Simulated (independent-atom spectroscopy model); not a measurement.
k-ratios are calculated against notional pure-element standards by Monte Carlo with 8000 tracks; absorption is included, secondary fluorescence is not, and H to Be give no line.

Problem. At 25 keV and take-off angle 52.5° a compound of density 6.557 g/cm³ gives the k-ratios Hg Mα 0.646, P Kα 0.156, Cl Kα 0.0395. It holds only these elements. What is its simplest formula?

Solution. The composition follows by iterating the matrix correction: Hg₂P₃Cl, with mass fractions Hg 75.8 %, P 17.5 %, Cl 6.7 %. The matrix corrections, mass fraction over k-ratio, are Hg 1.17, P 1.12, Cl 1.70; the escaping fractions of the generated X-rays are Hg 0.59, P 0.64, Cl 0.45.

Run: 0.86 s of CPU time on 1 thread of Intel(R) Xeon(R) Processor @ 2.60GHz (shared host), peak memory 0.87 GiB. The time includes the standards where they had not yet been cached.
